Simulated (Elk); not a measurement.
Wanted: the native input for an Elk 11.2.3 (patched build) run.

| Property | Result |
| --- | --- |
| Task | band structure |
| Functional | TB-mBJ |
| Potentials or basis | APW+lo |
| rgkmax | 8 |
| k mesh | 7 × 7 × 7 |
| Occupations | fermi-dirac, width 0.05 eV |
| Spin | no spin polarisation |
| Band path | G-X-W-K-G-L-U-W-L-K |
| tasks | [0, 21] |
| Muffin-tin radii | Sn 2.6, Te 2.6 bohr |
| gmaxvr | 14 |
| lmaxapw | 9 |
| lmaxo | 8 |
| nrmtscf | 1.5 |
| nempty | 8 |
| epsengy | 1e-05 |
| maxscl | 120 |
| mixtype | 1 |
| beta0 | 0.15 |
| metagga | yes |

Crystal: SnTe.

```
Te Sn
1.0
     0.00000    3.61115    3.61115
     3.61115    0.00000    3.61115
     3.61115    3.61115    0.00000
Te Sn
1 1
Direct
  0.25000 0.25000 0.25000
  0.00000 0.00000 0.00000
```

Measurements of this composition are mostly on another form, of space group No. 225.

One way to write it, as run:

elk.in

```
tasks
  0
  21

xctype
  100 208 12

rgkmax
  8.0

gmaxvr
  14.0

lmaxapw
  9

lmaxo
  8

nrmtscf
  1.5

nempty
  8

epsengy
  1e-05

maxscl
  120

stype
  3

swidth
  0.001837466

mixtype
  1

beta0
  0.15

metagga
  .true.

plot1d
  10 80
  0.0 0.0 0.0
  0.5 0.0 0.5
  0.5 0.25 0.75
  0.375 0.375 0.75
  0.0 0.0 0.0
  0.5 0.5 0.5
  0.625 0.25 0.625
  0.5 0.25 0.75
  0.5 0.5 0.5
  0.375 0.375 0.75

sppath
  './'

avec
  0.00000000000 6.82407693604 6.82407693604
  6.82407693604 0.00000000000 6.82407693604
  6.82407693604 6.82407693604 0.00000000000

atoms
  2
  'Te.in'
  1
  0.2500000000 0.2500000000 0.2500000000   0.000 0.000 0.000
  'Sn.in'
  1
  0.0000000000 0.0000000000 0.0000000000   0.000 0.000 0.000

ngridk
  7 7 7
```

Te.in

```
 'Te'                                       : spsymb
 'tellurium'                                : spname
  -52.0000                                  : spzn
   232600.5708                              : spmass
  0.277350E-06    2.6000    40.9670    600    : rminsp, rmt, rmaxsp, nrmt
  17                                        : nstsp
   1   0   1   2.00000  T                   : nsp, lsp, ksp, occsp, spcore
   2   0   1   2.00000  T
   2   1   1   2.00000  T
   2   1   2   4.00000  T
   3   0   1   2.00000  T
   3   1   1   2.00000  T
   3   1   2   4.00000  T
   3   2   2   4.00000  T
   3   2   3   6.00000  T
   4   0   1   2.00000  T
   4   1   1   2.00000  T
   4   1   2   4.00000  T
   4   2   2   4.00000  F
   4   2   3   6.00000  F
   5   0   1   2.00000  F
   5   1   1   2.00000  F
   5   1   2   2.00000  F
   1                                        : apword
    0.1500   0  F                           : apwe0, apwdm, apwve
   0                                        : nlx
   5                                        : nlorb
   0   2                                    : lorbl, lorbord
    0.1500   0  F                           : lorbe0, lorbdm, lorbve
    0.1500   1  F
   1   2                                    : lorbl, lorbord
    0.1500   0  F                           : lorbe0, lorbdm, lorbve
    0.1500   1  F
   2   2                                    : lorbl, lorbord
    0.1500   0  F                           : lorbe0, lorbdm, lorbve
    0.1500   1  F
   2   2                                    : lorbl, lorbord
    0.1500   0  F                           : lorbe0, lorbdm, lorbve
   -1.5022   0  T
   0   2                                    : lorbl, lorbord
    0.1500   0  F                           : lorbe0, lorbdm, lorbve
   -0.5594   0  T
```

Sn.in

```
 'Sn'                                       : spsymb
 'tin'                                      : spname
  -50.0000                                  : spzn
   216395.0922                              : spmass
  0.282843E-06    2.6000    49.2770    600    : rminsp, rmt, rmaxsp, nrmt
  17                                        : nstsp
   1   0   1   2.00000  T                   : nsp, lsp, ksp, occsp, spcore
   2   0   1   2.00000  T
   2   1   1   2.00000  T
   2   1   2   4.00000  T
   3   0   1   2.00000  T
   3   1   1   2.00000  T
   3   1   2   4.00000  T
   3   2   2   4.00000  T
   3   2   3   6.00000  T
   4   0   1   2.00000  T
   4   1   1   2.00000  F
   4   1   2   4.00000  F
   4   2   2   4.00000  F
   4   2   3   6.00000  F
   5   0   1   2.00000  F
   5   1   1   1.00000  F
   5   1   2   1.00000  F
   1                                        : apword
    0.1500   0  F                           : apwe0, apwdm, apwve
   0                                        : nlx
   5                                        : nlorb
   0   2                                    : lorbl, lorbord
    0.1500   0  F                           : lorbe0, lorbdm, lorbve
    0.1500   1  F
   1   2                                    : lorbl, lorbord
    0.1500   0  F                           : lorbe0, lorbdm, lorbve
    0.1500   1  F
   2   2                                    : lorbl, lorbord
    0.1500   0  F                           : lorbe0, lorbdm, lorbve
    0.1500   1  F
   1   2                                    : lorbl, lorbord
    0.1500   0  F                           : lorbe0, lorbdm, lorbve
   -3.1993   0  T
   2   2                                    : lorbl, lorbord
    0.1500   0  F                           : lorbe0, lorbdm, lorbve
   -0.9327   0  T
```

Potentials or basis: APW+lo.

Launch:

```bash
$ OMP_NUM_THREADS=2 elk
```

Results of the run:

The band gap on the k mesh is 0.70 eV, indirect (least direct gap 1.17 eV). The band gap along the path is 0.50 eV, indirect (least direct gap 1.14 eV).

Caveat: this is a model potential without an energy functional, so only levels have meaning; spin-orbit coupling is left out, which moves the levels of the heavy elements; the mesh misses the band edges, which the band path finds closer together; some core charge leaks from the spheres.

Run time: 2.4 min on 2 threads of Arm Neoverse V2, with other jobs on the host, peak memory 0.25 GiB.
